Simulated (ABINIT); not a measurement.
# AlPt (Pm-3m) in ABINIT: notebook

One crystal, AlPt, is run at these levels: LDA; tasks: phonons, optical spectrum.

All numbers are computed with ABINIT 10.8.3 (patched build); they aren't measurements. Logs are shortened: lines on timing, memory, paths and dates and some standing lists are left out, and cuts for length are marked. The log counts tension as positive stress, the text compression.

## Step 1: The structure

It takes space group Pm-3m (No. 221, cubic). The conventional cell has a = 3.092 Å, b = 3.092 Å, c = 3.092 Å, α = 90.00°, β = 90.00°, γ = 90.00°. Pt (site symmetry m-3m) has 8 Al at 2.68 Å as nearest neighbours. Al (site symmetry m-3m) is surrounded by 8 Pt at 2.68 Å.

Measurements of this composition are mostly on another form, of space group No. 198.

## Step 2: Phonons, LDA

run.abi

```
ndtset 2

pp_dirpath "./"
pseudos "Pt.upf, Al.upf"

acell 3*1.0 Angstrom
rprim
     3.0915460000     0.0000000000     0.0000000000
     0.0000000000     3.0915460000     0.0000000000
     0.0000000000     0.0000000000     3.0915460000
ntypat 2
znucl 78 13
natom 2
typat 1 2
xred
            1/2            1/2            1/2
            0.0            0.0            0.0

ecut 35.0

ngkpt 12 12 12
nshiftk 1
shiftk 0.0 0.0 0.0

ixc 7

nband 19
occopt 7
tsmear 0.136 eV

nstep 80

prteig 0
prtebands 0
prtwf 0
prtden 0
prtpot 0

kptopt1 1
tolvrs1 1.0e-15
prtwf1 1
tolwfr1 1.0e-14
nbdbuf1 4
nline1 6

rfphon2 1
rfatpol2 1 2
rfdir2 1 1 1
getwfk2 1
kptopt2 2
nqpt2 1
qpt2 0.0 0.0 0.0
tolvrs2 1.0e-8
```

mrgddb.in

```
merged_DDB
AlPt
2
runo_DS1_DDB
runo_DS2_DDB
```

anaddb.abi

```
ddb_filepath "merged_DDB"
output_file "anaddb.abo"
outdata_prefix "ana"
asr 1
chneut 0
dipdip 0
dieflag 0
enunit 0
eivec 1
nph1l 1
qph1l 0.0 0.0 0.0 1.0
```

Potentials or basis: PseudoDojo NC SR LDA v0.4.1 standard.

Launch:

```bash
abinit run.abi > log 2>&1
mrgddb < mrgddb.in > mrgddb.log 2>&1
anaddb anaddb.abi > anaddb.log 2>&1
```

run.abo:

```text
.Version 10.8.3 of ABINIT
 DATASET    1 : space group Pm -3 m (#221); Bravais cP (primitive cubic)
================================================================================
 Values of the parameters that define the memory need for DATASET  1.
     intxc =       0    ionmov =       0      iscf =       7    lmnmax =       8
     lnmax =       8     mgfft =      32  mpssoang =       4    mqgrid =    3001
     natom =       2  nloc_mem =       1    nspden =       1   nspinor =       1
    nsppol =       1      nsym =      48    n1xccc =    2501    ntypat =       2
    occopt =       7   xclevel =       1
       mpw =        1992          nfft =       32768          nkpt =          84
================================================================================
================================================================================

 DATASET    2 : space group Pm -3 m (#221); Bravais cP (primitive cubic)
================================================================================
 Values of the parameters that define the memory need for DATASET  2 (RF).
     intxc =       0      iscf =       7    lmnmax =       8     lnmax =       8
     mgfft =      32  mpssoang =       4    mqgrid =    3001     natom =       2
  nloc_mem =       1    nspden =       1   nspinor =       1    nsppol =       1
      nsym =      48    n1xccc =    2501    ntypat =       2    occopt =       7
   xclevel =       1
      nfft =       32768          nkpt =         868
================================================================================
================================================================================

--------------------------------------------------------------------------------
------------- Echo of variables that govern the present computation ------------
--------------------------------------------------------------------------------
 -outvars: echo values of preprocessed input variables --------
            acell      1.8897261259E+00  1.8897261259E+00  1.8897261259E+00 Bohr
              amu      1.95080000E+02  2.69815390E+01
             ecut      3.50000000E+01 Hartree
           getwfk1          0
           getwfk2          1
                       outvar_i_n : Printing only first  50 k-points.
              ixc           7
           jdtset        1    2
                       outvar_i_n : Printing only first  50 k-points.
           kptopt1          1
           kptopt2          2
         kptrlatt       12    0    0      0   12    0      0    0   12
          kptrlen      7.01061029E+01
            natom           2
            nband1         19
            nband2         19
           nbdbuf1          4
           nbdbuf2          2
           ndtset           2
            ngfft          32      32      32
             nkpt1         84
             nkpt2        868
            nline1          6
            nline2          4
             nqpt1          0
             nqpt2          1
            nstep          80
             nsym          48
           ntypat           2
                       prtocc : prtvol=0, do not print more k-points.
                       prtocc : prtvol=0, do not print more k-points.
           occopt           7
        optdriver1          0
        optdriver2          1
           prtden           0
        prtebands           0
           prteig           0
            prtwf1          1
            prtwf2          0
           rfphon1          0
           rfphon2          1
            rprim      3.0915460000E+00  0.0000000000E+00  0.0000000000E+00
                       0.0000000000E+00  3.0915460000E+00  0.0000000000E+00
                       0.0000000000E+00  0.0000000000E+00  3.0915460000E+00
          spgroup         221
           tolvrs1     1.00000000E-15
           tolvrs2     1.00000000E-08
           tolwfr1     1.00000000E-14
           tolwfr2     0.00000000E+00
           tsmear      4.99790782E-03 Hartree
            typat      1  2
                       outvars : Printing only first  50 k-points.
           xangst      1.5457730000E+00  1.5457730000E+00  1.5457730000E+00
                       0.0000000000E+00  0.0000000000E+00  0.0000000000E+00
            xcart      2.9210876228E+00  2.9210876228E+00  2.9210876228E+00
                       0.0000000000E+00  0.0000000000E+00  0.0000000000E+00
             xred      5.0000000000E-01  5.0000000000E-01  5.0000000000E-01
                       0.0000000000E+00  0.0000000000E+00  0.0000000000E+00
            znucl       78.00000   13.00000

================================================================================

 chkinp: Checking input parameters for consistency, jdtset=   1.

 chkinp: Checking input parameters for consistency, jdtset=   2.

================================================================================
== DATASET  1 ==================================================================

--- !DatasetInfo
iteration_state: {dtset: 1, }
dimensions: {natom: 2, nkpt: 84, mband: 19, nsppol: 1, nspinor: 1, nspden: 1, mpw: 1992, }
cutoff_energies: {ecut:  35.0, pawecutdg:  -1.0, }
electrons: {nelect:   2.10000000E+01, charge:   0.00000000E+00, occopt:   7.00000000E+00, tsmear:   4.99790782E-03, }
meta: {optdriver: 0, ionmov: 0, optcell: 0, iscf: 7, paral_kgb: 0, }
[... 172 lines left out ...]
  LDA: Perdew-Wang 92 LSD fit to Ceperley-Alder data - ixc=7
  J.P.Perdew and Y.Wang, PRB 45, 13244 (1992)

 Real(R)+Recip(G) space primitive vectors, cartesian coordinates (Bohr,Bohr^-1):
 R(1)=  5.8421752  0.0000000  0.0000000  G(1)=  0.1711691  0.0000000  0.0000000
 R(2)=  0.0000000  5.8421752  0.0000000  G(2)=  0.0000000  0.1711691  0.0000000
 R(3)=  0.0000000  0.0000000  5.8421752  G(3)=  0.0000000  0.0000000  0.1711691
 Unit cell volume ucvol=  1.9939935E+02 bohr^3
 Angles (23,13,12)=  9.00000000E+01  9.00000000E+01  9.00000000E+01 degrees
 setup1 : take into account q-point for computing boxcut.

 getcut: wavevector=  0.0000  0.0000  0.0000  ngfft=  32  32  32
         ecut(hartree)=     35.000   => boxcut(ratio)=   2.05673
--------------------------------------------------------------------------------

 ==>  initialize data related to q vector <==

 The list of irreducible perturbations for this q vector is:
    1)    idir= 1    ipert=   1
    2)    idir= 1    ipert=   2

================================================================================

 The perturbation idir=   2  ipert=   1 is
 symmetric of a previously calculated perturbation.
 So, its SCF calculation is not needed.
[... 9 lines left out ...]
 The perturbation idir=   3  ipert=   2 is
 symmetric of a previously calculated perturbation.
 So, its SCF calculation is not needed.

--------------------------------------------------------------------------------
 Perturbation wavevector (in red.coord.)   0.000000  0.000000  0.000000
 Perturbation : displacement of atom   1   along direction   1
 Found     8 symmetries that leave the perturbation invariant.
 symkpt : the number of k-points, thanks to the symmetries,
 is reduced to   196 .

--------------------------------------------------------------------------------

--------------------------------------------------------------------------------

 dfpt_looppert : total number of electrons, from k and k+q
  fully or partially occupied states are    2.100000E+01 and    2.100000E+01.
 Initialisation of the first-order wave-functions :
  ireadwf=   0

--- !BeginCycle
iteration_state: {dtset: 2, }
solver: {iscf: 7, nstep: 80, nline: 4, wfoptalg: 0, }
tolerances: {tolvrs: 1.00E-08, }
...

     iter   2DEtotal(Ha)        deltaE(Ha) residm    vres2
-ETOT  1   2.5334867110630     -4.286E+03 1.604E+01 4.412E+02
 ETOT  2   1.0817289875301     -1.452E+00 3.034E-01 3.626E+00
 ETOT  3   1.0793826811275     -2.346E-03 2.350E-02 2.280E-01
 ETOT  4   1.0792845410404     -9.814E-05 5.681E-03 3.912E-03
 ETOT  5   1.0792827124785     -1.829E-06 9.117E-04 6.519E-05
 ETOT  6   1.0792826593949     -5.308E-08 2.061E-04 4.579E-06
 ETOT  7   1.0792826579316     -1.463E-09 3.636E-05 2.107E-06
 ETOT  8   1.0792826567092     -1.222E-09 8.120E-06 2.737E-09

 At SCF step    8       vres2   =  2.74E-09 < tolvrs=  1.00E-08 =>converged.
================================================================================

 ----iterations are completed or convergence reached----

 Mean square residual over all n,k,spin=   33.951E-10; max=  81.201E-07

 2DEtotal=    0.1079282657E+01 Ha. Also 2DEtotal=    0.293687772403E+02 eV
    (2DErelax=   -4.2879173767E+03 Ha. 2DEnonrelax=    4.2889966594E+03 Ha)
    (  non-var. 2DEtotal :    1.0792401996E+00 Ha)

--------------------------------------------------------------------------------
 Perturbation wavevector (in red.coord.)   0.000000  0.000000  0.000000
 Perturbation : displacement of atom   2   along direction   1
 Found     8 symmetries that leave the perturbation invariant.
 symkpt : the number of k-points, thanks to the symmetries,
 is reduced to   196 .

--------------------------------------------------------------------------------

--------------------------------------------------------------------------------

 dfpt_looppert : total number of electrons, from k and k+q
  fully or partially occupied states are    2.100000E+01 and    2.100000E+01.
 Initialisation of the first-order wave-functions :
  ireadwf=   0

--- !BeginCycle
iteration_state: {dtset: 2, }
solver: {iscf: 7, nstep: 80, nline: 4, wfoptalg: 0, }
tolerances: {tolvrs: 1.00E-08, }
...

     iter   2DEtotal(Ha)        deltaE(Ha) residm    vres2
-ETOT  1   1.5021165576367     -1.763E+01 2.445E+00 1.097E+03
 ETOT  2   1.1175946837500     -3.845E-01 2.809E-01 7.858E+01
 ETOT  3   1.0801865771611     -3.741E-02 3.261E-02 8.118E-01
 ETOT  4   1.0797541069559     -4.325E-04 4.622E-03 4.303E-03
 ETOT  5   1.0797507857212     -3.321E-06 9.764E-04 1.265E-05
 ETOT  6   1.0797507785840     -7.137E-09 1.343E-04 1.613E-07
 ETOT  7   1.0797507786083      2.431E-11 3.192E-05 1.779E-07
 ETOT  8   1.0797507785069     -1.014E-10 4.153E-06 6.905E-10

 At SCF step    8       vres2   =  6.91E-10 < tolvrs=  1.00E-08 =>converged.
================================================================================

 ----iterations are completed or convergence reached----

 Mean square residual over all n,k,spin=   12.642E-10; max=  41.527E-07

 2DEtotal=    0.1079750779E+01 Ha. Also 2DEtotal=    0.293815154834E+02 eV
    (2DErelax=   -1.8051550394E+01 Ha. 2DEnonrelax=    1.9131301173E+01 Ha)
    (  non-var. 2DEtotal :    1.0797507419E+00 Ha)

================================================================================

 ---- first-order wavefunction calculations are completed ----

 ==> Compute Derivative Database <==

  Dynamical matrix, in cartesian coordinates,
   if specified in the inputs, asr has been imposed
     j1       j2             matrix element
  dir pert dir pert     real part    imaginary part

   1    1   1    1         0.0316356002         0.0000000000
   1    1   1    2        -0.0316356002         0.0000000000

   2    1   2    1         0.0316356002         0.0000000000
   2    1   2    2        -0.0316356002         0.0000000000
[... 10 lines left out ...]
   3    2   3    1        -0.0316354246         0.0000000000
   3    2   3    2         0.0316354246         0.0000000000

  Phonon wavevector (reduced coordinates) :  0.00000  0.00000  0.00000
 Phonon energies in Hartree :
   0.000000E+00  0.000000E+00  0.000000E+00  8.556652E-04  8.556652E-04
   8.556652E-04
 Phonon frequencies in cm-1    :
   0.000000E+00  0.000000E+00  0.000000E+00  1.877968E+02  1.877968E+02
   1.877968E+02

== END DATASET(S) ==============================================================
================================================================================

 -outvars: echo values of variables after computation  --------
            acell      1.8897261259E+00  1.8897261259E+00  1.8897261259E+00 Bohr
           etotal1    -1.3311806421E+02
           etotal2     1.0797507785E+00
            fcart1    -0.0000000000E+00 -0.0000000000E+00 -0.0000000000E+00
                      -0.0000000000E+00 -0.0000000000E+00 -0.0000000000E+00
            fcart2     0.0000000000E+00  0.0000000000E+00  0.0000000000E+00
                       0.0000000000E+00  0.0000000000E+00  0.0000000000E+00
            rprim      3.0915460000E+00  0.0000000000E+00  0.0000000000E+00
                       0.0000000000E+00  3.0915460000E+00  0.0000000000E+00
                       0.0000000000E+00  0.0000000000E+00  3.0915460000E+00
           strten1     3.9868010152E-04  3.9868010152E-04  3.9868010152E-04
                       0.0000000000E+00  0.0000000000E+00  0.0000000000E+00
           strten2     0.0000000000E+00  0.0000000000E+00  0.0000000000E+00
                       0.0000000000E+00  0.0000000000E+00  0.0000000000E+00
           xangst      1.5457730000E+00  1.5457730000E+00  1.5457730000E+00
                       0.0000000000E+00  0.0000000000E+00  0.0000000000E+00
             xred      5.0000000000E-01  5.0000000000E-01  5.0000000000E-01
                       0.0000000000E+00  0.0000000000E+00  0.0000000000E+00
 Calculation completed.
```

Wall time 6.2 min (1 thread of Arm Neoverse V2, shared host); peak memory 0.57 GiB.

Results:

- Free energy: -3622.3271 eV
- Band gap on the k mesh: none (metal or under the smearing width)
- Highest phonon frequency at Γ: 188 cm⁻¹

Phonon frequencies in cm⁻¹ (negative: imaginary):
```tsv
q point	frequencies
(0.000, 0.000, 0.000)	0 0 0 188 188 188
```

 The run has no spin-orbit coupling, so splittings on Pt are missing.

[end of part 1 of 2]
